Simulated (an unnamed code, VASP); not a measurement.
AgI in VASP and in the unnamed code

The input INCAR:

```
SYSTEM = AgI
PREC = Accurate
ENCUT = 520
EDIFF = 1E-7
ISMEAR = -1
SIGMA = 0.05
LREAL = .FALSE.
LASPH = .TRUE.
NELM = 60
ALGO = Normal
ISIF = 2
LWAVE = .FALSE.
LCHARG = .FALSE.
GGA = PS
NBANDS = 16
```

The input KPOINTS:

```
Automatic mesh
0
G
  8 8 8
  0 0 0
```

POSCAR

```
AgI
1.0
    0.0000000000      3.1049277476      3.1049277476
    3.1049277476      0.0000000000      3.1049277476
    3.1049277476      3.1049277476      0.0000000000
I Ag
1 1
Direct
    0.5000000000      0.5000000000      0.5000000000
    0.0000000000      0.0000000000      0.0000000000
```

File input.yaml:

```yaml
crystal:
  lattice:
    - [0.0, 3.1049277476, 3.1049277476]
    - [3.1049277476, 0.0, 3.1049277476]
    - [3.1049277476, 3.1049277476, 0.0]
  atoms:
    - { symbol: I, position: [0.5, 0.5, 0.5] }
    - { symbol: Ag, position: [0.0, 0.0, 0.0] }
hamiltonian:
  xc: pbesol
  pseudopotentials: { kind: paw }
kpoints:
  mp_grid: { grid: [8, 8, 8] }
scf:
  occupations: { method: fermi_dirac, width: 0.05 }
output:
  forces: true
  stress: true
  eigenvalues: true
  write_density: true
  write_potential: true
  elf: true
  volumetric_format: npy
```

Change from the starting cell: volume scaled by 1.02.

Alike in both runs: task single point; functional PBEsol; k mesh 8 × 8 × 8; occupations fermi-dirac, width 0.05 eV; no spin polarisation.

```csv
,VASP,unnamed code
version,VASP 6.6.1,unnamed code
potentials or method,"VASP PAW PBE potentials, release 64 (I, Ag)",unnamed-code PAW
plane-wave cutoff (eV),520,420
valence electrons in the cell,18,36
```

VASP gave:

* gap on the k mesh at the Fermi level (eV): 0.68
* least direct gap on the mesh (eV): 2.06
* pressure (GPa): -3.9

Task: Which values does the unnamed code return?

Result: gap on the k mesh at the Fermi level (eV): 0.68; least direct gap on the mesh (eV): 2.06; pressure (GPa): -3.8.

The two sets of potentials don't hold the same shells in valence.

Caveats: spin-orbit coupling is left out, which moves the levels of the heavy elements; the PAW data sets were made with another functional, which shifts forces and pressure a little (VASP); the PAW data sets come from PBE, with cores solved anew for the run's functional, which leaves a small shift of forces and pressure (unnamed code). A k mesh can miss the band edges.

Run times:

|  | VASP | unnamed code |
| --- | --- | --- |
| wall time | not given | 0.99 s |
| run on | 1 core | 2 threads |
| processor | Intel Xeon Platinum 8488C (Sapphire Rapids) | Intel Xeon Platinum 8488C (Sapphire Rapids) |
| launch command | `mpirun -np 1 vasp_std > vasp.out` | `dft run input.yaml --threads 2 --pin off --max-ram 5632MiB --backend cpu --events-out ev --progress --plain --runs-dir out` |

Each time is that of a single run on a host shared with other jobs, which can slow it. A run may also have computed things that aren't shown. The unnamed code was a development build. These times show the scale of the cost.
